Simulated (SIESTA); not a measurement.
ZrO2:

```xyz
12
Lattice="5.1487 0.0000 0.0000 0.0000 5.2023 0.0000 -0.8478 0.0000 5.2552" Properties=species:S:1:pos:R:3 pbc="T T T"
Zr    0.8210    2.3946    3.7259
Zr    3.0560    4.9958    4.1568
Zr    3.4799    2.8077    1.5293
Zr    1.2449    0.2065    1.0983
O    -0.3601    0.8766    4.4474
O     4.2372    3.4777    3.4353
O     4.6611    4.3257    0.8077
O     0.0637    1.7246    1.8199
O     1.4816    3.8710    5.1459
O     2.3954    1.2699    2.7369
O     2.8193    1.3313    0.1093
O     1.9055    3.9324    2.5183
```

Base run:

- Program: SIESTA 5.4.2
- Functional: BLYP
- Potentials or basis: PseudoDojo 0.4 standard (PBE files)
- Basis: DZP (energy shift 0.002 Ry)
- Grid cutoff: 800 Ry
- Energy shift: 0.002 Ry
- k mesh: 5 × 5 × 5
- Occupations: fermi-dirac, width 0.05 eV
- Spin: no spin polarisation

Its results: band gap on the k mesh 3.50 eV, indirect (least direct gap 3.56 eV); pressure 17.0 GPa; largest force 0.361 eV/Å.

Problem. After a change of settings the same cell gave: band gap on the k mesh 3.37 eV, indirect (least direct gap 3.43 eV); pressure -2.1 GPa; largest force 0.269 eV/Å. Which change was it?
A. functional from BLYP to PBEGcGxLO
B. functional from BLYP to SVWN5; potentials or basis from PseudoDojo 0.4 standard (PBE files) to PseudoDojo 0.4 standard (LDA files)
C. functional from BLYP to optB88-vdW

Solution. B.

Caveats: semicore shells carry a single zeta, which can move pressures by several GPa and volumes by a few percent; the basis of atomic orbitals isn't converged, which shifts pressures, moduli and gaps; so large a pressure means that the cell lies far from this level's equilibrium, or that cutoff or potentials fall short (some runs); the potentials were made for another functional, which shifts forces and pressure (some runs).

Runs at the PBE level aren't shown here.

Wall time of the runs with 12 atoms in the input: BLYP band structure, 4.4 min; SVWN5 band structure, 4.7 min; PBEGcGxLO band structure, 4.9 min; optB88-vdW band structure, 5.3 min. They ran on one thread of Arm Neoverse V1 or Arm Neoverse V2. Launch command of the longest: `siesta < ZrO2.fdf > ZrO2.out 2>&1`. This isn't a like-for-like benchmark. The hosts were shared with other jobs, which can slow a run.
